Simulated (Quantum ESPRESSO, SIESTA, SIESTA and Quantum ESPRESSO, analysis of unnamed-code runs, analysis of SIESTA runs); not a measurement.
**V_O in Al2O3 (R-3c): how far do the levels depend on the basis, the k-points and the program? (SIESTA and Quantum ESPRESSO)**

Question: at which Fermi levels does V_O in Al2O3 (R-3c) change its charge, and how much of the answer depends on the basis, the k-points and the program? The model is a cell of 80 host atoms with 1 O taken out.

Method: SIESTA numerical-orbital DFT, PBEsol, DZP basis, PseudoDojo 0.4.1 potentials converted to PSML; charged supercells in a uniform background, point-charge correction with alignment at far sites, in SIESTA and Quantum ESPRESSO.

**Measured values to reproduce.**

For Al2O3, alpha (corundum) (high-purity reference sample), “Multi-petahertz electron interference in Cr:Al2O3 solid-state material” (2018, pmc:5906618) quotes earlier work: band gap (optical band gap of host from absorption) 8.7 eV [literature value quoted for a high-purity sample; optical absorption edge, temperature …].

This is a report of a sequence of runs, with most program output left out.

## 1. Starting point

The cell holds 79 atoms: 32 Al and 47 O. Its edges and angles: a = 10.305 Å, b = 10.305 Å, c = 10.305 Å, α = 55.5°, β = 55.5°, γ = 55.5°. It derives from Al2O3 (space group R-3c). Nearest the centre at fractional (0.625, 0.278, 0.472): Al41 at 1.87 Å, Al2 at 1.87 Å, Al53 at 1.98 Å, Al52 at 1.98 Å, O79 at 2.54 Å, O16 at 2.54 Å, O57 at 2.63 Å, O18 at 2.63 Å.

Structure file:

Known beforehand: the electronic dielectric constant, (3.25, 3.25, 3.21), and the static one, (9.30, 9.30, 11.25), from a response run on this crystal (DFPT, PBEsol, Quantum ESPRESSO) at that run's own cell.

The cell's shortest repeat is 9.6 Å.

The primitive cell was relaxed at this level beforehand, to 86.63 Å³.

The defect-free supercell was relaxed beforehand, from displaced atoms: they ended at most 0.01 Å from the sites they started about, so the symmetric structure holds.

## 2. Band edges

Levels are counted from the valence top, which comes from the unit cell, dense mesh; the energy of the host comes from the defect-free supercell at the defects' own k-points, so that the host's part of the sampling error cancels.

Input file host.fdf:

```
SystemName                      Al2O3
SystemLabel                     host
NumberOfSpecies                 2
NumberOfAtoms                   10
%block ChemicalSpeciesLabel
  1   13 Al
  2    8 O
%endblock ChemicalSpeciesLabel
LatticeConstant                 1.0 Ang
%block LatticeVectors
     2.399251000     1.385208000     4.344362000
    -2.399251000     1.385208000     4.344362000
     0.000000000    -2.770417000     4.344362000
%endblock LatticeVectors
AtomicCoordinatesFormat         Fractional
%block AtomicCoordinatesAndAtomicSpecies
     0.647298456     0.647298456     0.647298583  1
     0.852701484     0.852701484     0.852701537  1
     0.147298516     0.147298516     0.147298463  1
     0.352701544     0.352701544     0.352701417  1
     0.444775926     0.055223937     0.750000022  2
     0.944776004     0.250000009     0.555224102  2
     0.055223996     0.749999991     0.444775898  2
     0.749999993     0.444775987     0.055223905  2
     0.250000007     0.555224013     0.944776095  2
     0.555224074     0.944776063     0.249999978  2
%endblock AtomicCoordinatesAndAtomicSpecies
%block kgrid.MonkhorstPack
    8   0   0  0.00
    0   8   0  0.00
    0   0   8  0.00
%endblock kgrid.MonkhorstPack
XC.Functional                   GGA
XC.Authors                      PBEsol
PAO.BasisSize                   DZP
PAO.EnergyShift                 0.005 Ry
Mesh.Cutoff                     300 Ry
OccupationFunction              FD
ElectronicTemperature           0.01 eV
MaxSCFIterations                150
SCF.MustConverge                true
SCF.Mixer.Method                Pulay
SCF.Mixer.Weight                0.2
SCF.Mixer.History               10
SCF.DM.Tolerance                1.0e-4
SCF.H.Tolerance                 1.0e-3 eV
WriteForces                     true
Charge.Mulliken                 end
```

Command:

```sh
> OMP_NUM_THREADS=1 siesta host.fdf > host.out
```

Wall time 2.5 min (1 MPI rank of Arm Neoverse V1, shared host); peak memory 0.37 GiB.

The gap at this level is 5.88 eV.

Test of the sampling: at one point at (¼, ¼, ¼) the host's energy lies 3 meV an atom above its value on the primitive cell's dense mesh, close enough for the relaxations.

## 3. Relaxing each charge state

Each state starts from the atoms near the defect displaced at random, so that no symmetry of the ideal site is imposed. An odd electron count needs spin polarisation, and the total moment is held fixed to keep the state apart from its neighbours in spin. Basis functions without a nucleus stand at the vacant site, for electrons that may collect there. Charge +1 is shown in full.

Input file defect.fdf:

```
SystemName                      Al32O47
SystemLabel                     defect
NumberOfSpecies                 3
NumberOfAtoms                   80
%block ChemicalSpeciesLabel
  1   13 Al
  2    8 O
  3   -8 O_ghost
%endblock ChemicalSpeciesLabel
LatticeConstant                 1.0 Ang
%block LatticeVectors
     4.798502000     2.770416000     8.688724000
    -4.798502000     2.770416000     8.688724000
     0.000000000    -5.540834000     8.688724000
%endblock LatticeVectors
AtomicCoordinatesFormat         Fractional
%block AtomicCoordinatesAndAtomicSpecies
     0.323294677     0.327032571     0.317900306  1
     0.428012582     0.420094001     0.428525616  1
     0.078109012     0.068356448     0.072509196  1
     0.176825355     0.182008892     0.172308174  1
     0.222387963     0.027611968     0.375000011  2
     0.469733149     0.121625699     0.283599613  2
     0.025266030     0.370868503     0.227913432  2
     0.374999996     0.222387994     0.027611953  2
     0.125000004     0.277612006     0.472388047  2
     0.277612037     0.472388032     0.124999989  2
     0.326360522     0.320699960     0.827854447  1
     0.426350742     0.426350742     0.926350768  1
     0.074507040     0.076768201     0.575285475  1
     0.171147848     0.178986222     0.675126800  1
     0.222387963     0.027611968     0.875000011  2
     0.469060278     0.122473647     0.778178864  2
     0.027611998     0.374999995     0.722387949  2
     0.376014044     0.219192024     0.533030641  2
     0.125000004     0.277612006     0.972388047  2
     0.278514937     0.466677108     0.625887992  2
     0.324498596     0.821242453     0.329016993  1
     0.426350742     0.926350742     0.426350768  1
     0.073649258     0.573649258     0.073649232  1
     0.176350772     0.676350772     0.176350708  1
     0.221697712     0.522561437     0.380295697  2
     0.478342407     0.624800671     0.274230082  2
     0.027611998     0.874999995     0.222387949  2
     0.374999996     0.722387994     0.027611953  2
     0.125000004     0.777612006     0.472388047  2
     0.277612037     0.972388032     0.124999989  2
     0.323649228     0.823649228     0.823649292  1
     0.424893122     0.932386806     0.922464531  1
     0.078380017     0.575267424     0.571727221  1
     0.174224698     0.676841643     0.672713882  1
     0.222387963     0.527611968     0.875000011  2
     0.472388002     0.625000005     0.777612051  2
     0.027611998     0.874999995     0.722387949  2
     0.369357239     0.726894352     0.529036946  2
     0.125000004     0.777612006     0.972388047  2
     0.277612037     0.972388032     0.624999989  2
     0.820669672     0.329682079     0.320647484  1
     0.923325670     0.422551176     0.431584840  1
     0.573649258     0.073649258     0.073649232  1
     0.676515870     0.181483099     0.175634155  1
     0.726461560     0.023053345     0.377972138  2
     0.969282818     0.130281416     0.273909463  2
     0.526986584     0.369389162     0.226330526  2
     0.878513362     0.225974350     0.023109743  2
     0.771802911     0.472361941     0.129042963  2
     0.823649228     0.323649228     0.823649292  1
     0.930454974     0.425049462     0.928447482  1
     0.576837020     0.068841796     0.571656513  1
     0.676344953     0.171999907     0.682084776  1
     0.717249232     0.032405559     0.876643451  2
     0.972388002     0.125000005     0.777612051  2
     0.532131851     0.377162743     0.717304584  2
     0.877321476     0.221517656     0.522278009  2
     0.625000004     0.277612006     0.972388047  2
     0.781019312     0.467542690     0.623018306  2
     0.823649228     0.823649228     0.323649292  1
     0.920623068     0.930877109     0.426755038  1
     0.568874437     0.578943726     0.074551935  1
     0.682477180     0.675510613     0.173046390  1
     0.727324092     0.529483035     0.371422238  2
     0.972388002     0.625000005     0.277612051  2
     0.527611998     0.874999995     0.222387949  2
     0.874999996     0.722387994     0.027611953  2
     0.625000004     0.777612006     0.472388047  2
     0.777612037     0.972388032     0.124999989  2
     0.819929827     0.820435385     0.828697398  1
     0.926350742     0.926350742     0.926350768  1
     0.573179716     0.567949713     0.577032733  1
     0.676350772     0.676350772     0.676350708  1
     0.722387963     0.527611968     0.875000011  2
     0.972388002     0.625000005     0.777612051  2
     0.530991910     0.878559319     0.717331997  2
     0.874999996     0.722387994     0.527611953  2
     0.625000004     0.777612006     0.972388047  2
     0.776769118     0.971723227     0.621112205  2
     0.625000004     0.277612006     0.472388047  3
%endblock AtomicCoordinatesAndAtomicSpecies
%block kgrid.MonkhorstPack
    1   0   0  0.25
    0   1   0  0.25
    0   0   1  0.25
%endblock kgrid.MonkhorstPack
XC.Functional                   GGA
XC.Authors                      PBEsol
PAO.BasisSize                   DZP
PAO.EnergyShift                 0.005 Ry
Mesh.Cutoff                     300 Ry
NetCharge                       1.0
Spin                            polarized
%block DM.InitSpin
     2   0.200
    41   0.200
    52   0.200
    53   0.200
    79   0.200
%endblock DM.InitSpin
Spin.Fix                        true
Spin.Total                      1.0
OccupationFunction              FD
ElectronicTemperature           0.01 eV
MaxSCFIterations                150
SCF.MustConverge                true
SCF.Mixer.Method                Pulay
SCF.Mixer.Weight                0.1
SCF.Mixer.History               10
SCF.DM.Tolerance                3.0e-4
SCF.H.Tolerance                 3.0e-3 eV
WriteForces                     true
Charge.Mulliken                 end
SaveRho                         true
SaveElectrostaticPotential      true
Charge.Hirshfeld                end
Charge.Voronoi                  end
MD.TypeOfRun                    Broyden
MD.Steps                        90
MD.MaxForceTol                  0.04 eV/Ang
MD.MaxDispl                     0.15 Ang
WriteCoorStep                   true
AtomCoorFormatOut               Fractional
%block Geometry.Constraints
  atom [80]
%endblock Geometry.Constraints
```

Command:

```sh
> OMP_NUM_THREADS=1 siesta defect.fdf > defect.out
```

The job ended after 1.9 h (1 MPI rank; peak memory 2.3 GiB).

The steps and moves of this run count from the displaced start.

The steps of the relaxation:

```csv
step,energy less that of the first step (eV),largest force (eV/Å)
0,0.0000,2.6219
1,-1.1461,1.0157
2,-1.4166,0.5787
3,-1.5207,0.2296
4,-1.5519,0.1290
5,-1.5641,0.0779
6,-1.5696,0.0478
```

The atoms that moved most (Å):

```csv
atom,dx,dy,dz,length
Al2,-0.105,0.031,-0.028,0.113
Al41,0.070,0.043,0.048,0.095
O16,0.007,0.084,0.041,0.094
O76,0.021,-0.081,-0.032,0.089
Al52,0.000,-0.073,-0.041,0.084
O64,-0.009,-0.050,-0.052,0.073
O79,-0.052,0.012,0.047,0.071
O45,-0.067,0.019,0.008,0.070
```

The atoms nearest to the centre after the run:

```csv
atom,distance (Å)
Al2,1.949
Al41,1.954
Al53,2.084
Al52,2.090
O16,2.472
O79,2.476
O57,2.595
O18,2.601
```

Energies on the run's own zero. States near gap, by row:

```csv
spin,k,band,energy (eV),filled by count
up,0,185,-9.227,1
up,0,186,-9.21,1
up,0,187,-9.079,1
up,0,188,-9.074,1
up,0,189,-6.742,1
up,0,190,-2.711,0
up,0,191,-2.282,0
up,0,192,-1.852,0
up,0,193,-1.49,0
down,0,184,-9.25,1
down,0,185,-9.223,1
down,0,186,-9.205,1
down,0,187,-9.074,1
down,0,188,-9.069,1
down,0,189,-5.389,0
down,0,190,-2.58,0
down,0,191,-1.615,0
down,0,192,-1.269,0
```

Spin density in the ac plane at fractional y = 0.278, through the centre, with atoms of Al and O within 0.45 Å of it.

Values in units of 1e-2 e/Å³, 13 rows by 16 columns, each cell a mean:
```
0.0 0.0 0.0 0.0 0.0 0.0 0.0 0.0 0.0 0.1 0.1 0.0 0.0 0.0 0.0 0.0
0.0 0.0 0.0 0.0 0.0 0.0 0.0 0.0 0.0 0.0 0.0 0.0 0.0 0.0 0.0 0.0
0.0 0.0 0.0 0.0 0.0 0.0 0.0 0.0 0.0 0.0 0.0 0.0 0.0 0.0 0.0 0.0
0.0 0.0 0.0 0.0 0.0 0.0 0.0 0.0 0.0 0.0 0.0 0.0 0.0 0.0 0.0 0.0
0.0 0.0 0.0 0.0 0.0 0.0 0.1 0.5 1.0 1.2 0.5 0.0 0.0 0.0 0.0 0.0
0.0 0.0 0.0 0.1 0.1 0.4 0.3 1.8 4.5 5.5 4.3 1.2 0.1 0.2 0.2 0.1
0.1 0.3 0.4 0.1 0.2 0.4 1.5 1.1 6.1 9.2 9.1 5.7 1.1 1.3 0.3 0.2
0.0 0.1 0.1 0.0 0.0 0.0 0.1 0.1 1.8 5.7 8.2 9.3 5.2 0.5 0.1 0.0
0.0 0.0 0.0 0.0 0.0 0.0 0.0 0.0 0.0 0.6 2.3 4.3 4.6 1.0 0.0 0.0
0.0 0.0 0.0 0.0 0.0 0.0 0.0 0.0 0.0 0.1 0.0 0.5 0.9 0.4 0.0 0.0
0.0 0.0 0.0 0.0 0.0 0.0 0.0 0.0 0.0 0.0 0.0 0.0 0.0 0.0 0.0 0.0
0.0 0.0 0.0 0.0 0.0 0.0 0.0 0.0 0.0 0.0 0.0 0.0 0.0 0.0 0.0 0.0
0.0 0.0 0.0 0.0 0.0 0.0 0.0 0.0 0.0 0.1 0.1 0.0 0.0 0.0 0.0 0.0
```
Columns run along a (10.3 Å), rows up along c (10.3 Å). Atoms in or near the plane, at fractional coordinates: Al at (0.32, 0.32), O at (0.38, 0.03), O at (0.12, 0.47), Al at (0.32, 0.82), O at (0.38, 0.53), O at (0.13, 0.97), Al at (0.83, 0.32), O at (0.88, 0.03), Al at (0.82, 0.82), O at (0.87, 0.53), O at (0.62, 0.97).

Electrostatic potential energy in the ac plane at fractional y = 0.278, through the centre, with atoms of Al and O within 0.45 Å of it. With pseudopotentials it is smooth inside the atoms' cores, unlike the true potential.

Ten even steps from '0' (-61 eV) to '9' (-3 eV), each cell a mean:
```
88400588886678887102788876788
99852477778889999733787678899
99998887424789999998885226899
99999998400379999999986101689
99999999741268999999998621479
98899999986678988899999876678
98888999999888988889999998889
98877899999999998778899999999
99876789999999999877899999999
99987789999999999987889999999
98888889877899999998898768999
98315899863588999999999744788
88400588886678899999998876788
99852577778889999999987778899
99998887324789999999986335899
99999997400479999999987301589
99999999730268999999998620378
88899999986678988899999876678
98888999999888988889999998888
98877899999999998778899999999
99876789999999998877899999999
99987789999999999887789999999
99888889877899998788889868999
98315899863588886127999844788
```
Columns run along a (10.3 Å; values clipped at the 3rd and 97th percentile), rows up along c (10.3 Å). Atoms in or near the plane, at fractional coordinates: Al at (0.32, 0.32), O at (0.38, 0.03), O at (0.12, 0.47), Al at (0.32, 0.82), O at (0.38, 0.53), O at (0.13, 0.97), Al at (0.83, 0.32), O at (0.88, 0.03), Al at (0.82, 0.82), O at (0.87, 0.53), O at (0.62, 0.97).

The states that were run, at one point at (¼, ¼, ¼), on 1 MPI rank of Arm Neoverse V1, shared host:

```csv
charge,moment (μB),outcome,structures computed,largest displacement of a host atom from its site (Å),lowest empty less highest filled level (eV),time
0,0,converged,8,0.11,4.10,68 min
+2,0,converged,10,0.28,3.60,1.5 h
+1,1,converged,7,0.10,1.35,1.9 h
−1,1,converged,8,0.12,0.06,2.1 h
```

Against the host's sites the lattice moves most at charge +2 (0.28 Å); the smallest move among the states is 0.10 Å.

## 4. Corrections and levels

A charged cell interacts with its images and the background. The point-charge term, screened by the static dielectric constant, takes that out, and the potential far from the defect is aligned with the host's. Chemical potentials: Al (fcc) and O (O2 molecule), run alike.

By state, in eV; the first energy still holds the atoms taken out or put in:

```csv
charge,moment (μB),"energy over the host, electrons at the valence top",point-charge term,potential shift at far sites,its spread,correction
−1,1,459.129,0.237,0.108,0.027,0.129
0,0,452.833,0.000,-,-,0.000
+1,1,450.022,0.237,-0.022,0.033,0.215
+2,0,447.211,0.949,-0.076,0.086,0.797
```

Potentials at atomic sites for charge −1, some of the atoms; distances and the model charge refer to the site on which the defect was built:

```csv
atom,distance from that site (Å),potential less the host's (eV),point-charge model (eV)
Al2,1.743,0.650,0.361
O18,2.646,0.055,0.121
O26,2.890,0.075,0.052
Al63,3.593,0.020,-0.018
O48,3.985,0.023,-0.042
Al14,4.352,0.027,-0.057
O8,4.578,0.047,-0.066
Al60,4.715,0.021,-0.069
O5,4.848,0.028,-0.072
O55,5.099,0.007,-0.080
O10,5.279,0.045,-0.086
O30,5.425,0.052,-0.079
```

Over the charge states the far sites scatter by a standard deviation of up to 0.09 eV about the model once its mean shift is taken off, which is the uncertainty of the alignment.

Limit set by the element alone; other compounds of these elements are not counted. Chemical potentials from the elements' reference states: Al 0.00 eV, O -5.34 eV. Formation energy by charge state (Al-rich; gap 5.88 eV):

```csv
charge,at valence top (eV),at conduction bottom (eV),correction included (eV)
+2,-3.19,8.57,0.80
+1,-0.96,4.92,0.21
0,1.64,1.64,0.00
−1,8.06,2.19,0.13
```

(Fermi level (eV), lowest formation energy (eV)): (0.00, -3.19), (0.53, -2.12), (1.07, -1.05), (1.60, 0.02), (2.14, 1.09), (2.67, 1.64), (3.21, 1.64), (3.74, 1.64), (4.28, 1.64), (4.81, 1.64), (5.34, 1.64), (5.88, 1.64)

Limit set by the element alone; other compounds of these elements are not counted. Chemical potentials from the elements' reference states: O 0.00 eV, Al -8.02 eV. Formation energies (O-rich), with the Fermi level at the valence top and at the conduction bottom (gap 5.88 eV):

```csv
charge,at valence top (eV),at conduction bottom (eV),correction included (eV)
+2,2.16,13.91,0.80
+1,4.39,10.26,0.21
0,6.98,6.98,0.00
−1,13.41,7.53,0.13
```

(Fermi level (eV), lowest formation energy (eV)): (0.00, 2.16), (0.53, 3.23), (1.07, 4.29), (1.60, 5.36), (2.14, 6.43), (2.67, 6.98), (3.21, 6.98), (3.74, 6.98), (4.28, 6.98), (4.81, 6.98), (5.34, 6.98), (5.88, 6.98)

So at this level: (+2/+1) at 2.23 eV (2.81 without the correction), (+1/0) at 2.60 eV (2.81 without the correction) and (0/−1) at 6.42 eV (6.30 without the correction), in a gap of 5.88 eV. (0/−1) lies outside the gap, so the charge beyond is not the lowest at any Fermi level in the gap, within the error of the correction. At charge −1, 42 % of the majority spin lies within 4 Å of the centre, against 38 % for an even spread, which points to a carrier spread as in a band; the levels next to it are then no levels of a bound state.

[end of part 1 of 2]

[Logs are printed without paths, hosts, clocks, repeated set-up lines and the standing remarks that a program may print on its own settings, such as how far it seeks lower states.]

[Hosts, paths, dates, database ids (printed as entryN), source tags and the programs' standing remarks are cut or masked in the printed files.]

[For some hosts the program warned that the k-mesh of the response run may be too coarse for force constants and the static dielectric constant; such warnings are not shown here.]

[Charge tables in the logs are Mulliken or Hirshfeld populations, whose sizes and signs can differ; where basis functions stand at a vacancy, SIESTA counts their charge against the missing atom's valence.]

[In relaxation paths of CP2K, step 0 can be the structure after the first move, since the trajectory file begins there, and the last row can be the final structure solved once more.]

[This study's Quantum ESPRESSO runs used version 7.5.]
